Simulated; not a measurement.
CaHBr:

```
Br Ca H
1.0
     3.85800    0.00000    0.00000
     0.00000    3.85800    0.00000
     0.00000    0.00000    7.91100
Br Ca H
2 2 2
Direct
  0.50000 0.00000 0.33000
  0.00000 0.50000 0.67000
  0.50000 0.00000 0.86000
  0.00000 0.50000 0.14000
  0.50000 0.50000 0.00000
  0.00000 0.00000 0.00000
```

| Quantity | Value |
| --- | --- |
| Program | unnamed code |
| Task | relaxation of cell and atoms |
| Functional | PBEsol |
| Potentials or basis | built-in PAW |
| Cutoff | 420 eV (not typed: the program's choice for these potentials) |
| k mesh | 7 × 7 × 4 |
| Occupations | fermi-dirac, width 0.05 eV |
| Spin | no spin polarisation |

At the start: volume 19.62 Å³/atom.

**Question.** Where does the relaxation end?

**Answer.** It ends after 8 steps and the volume is 19.13 Å³/atom (-2.5 %); space group P4/nmm (No. 129, to 0.05 Å).

The path:
```csv
step,energy change (eV),largest force (eV/Å),volume (Å³)
1,0.0000,1.1395,117.75
2,-0.2011,0.2764,117.83
3,-0.2273,0.0425,114.03
4,-0.2292,0.0035,113.92
5,-0.2295,0.0063,113.92
6,-0.2298,0.0104,114.33
7,-0.2299,0.0044,114.76
8,-0.2292,0.0045,114.76
```

Final structure:
```yaml
crystal:
  lattice:
    - [3.80062, 0.00000, 0.00000]
    - [0.00000, 3.80062, 0.00000]
    - [0.00000, 0.00000, 7.94452]
  atoms:
    - { symbol: Br, position: [0.50000, 0.00000, 0.32445] }
    - { symbol: Br, position: [0.00000, 0.50000, 0.67555] }
    - { symbol: Ca, position: [0.50000, 0.00000, 0.83941] }
    - { symbol: Ca, position: [0.00000, 0.50000, 0.16059] }
    - { symbol: H, position: [0.50000, 0.50000, 0.00000] }
    - { symbol: H, position: [0.00000, 0.00000, 0.00000] }
```

Caveat: the plane-wave basis is chosen anew once the cell has moved, so the energies of steps on either side of that aren't comparable; the PAW data sets come from PBE, with cores solved anew for the run's functional, which leaves a small shift of forces and pressure.

Run time: the PBEsol cell relaxation behind this (6 atoms in its input) needed 62 s of wall time on 2 threads of Intel Xeon at 2.5 GHz (Skylake/Cascade Lake), with a peak memory of 0.44 GiB. Launch command: `dft run input.yaml --threads 2 --pin off --max-ram 5632MiB --backend cpu --events-out ev --progress --plain --runs-dir out`. The host was shared, and the program was a development build.
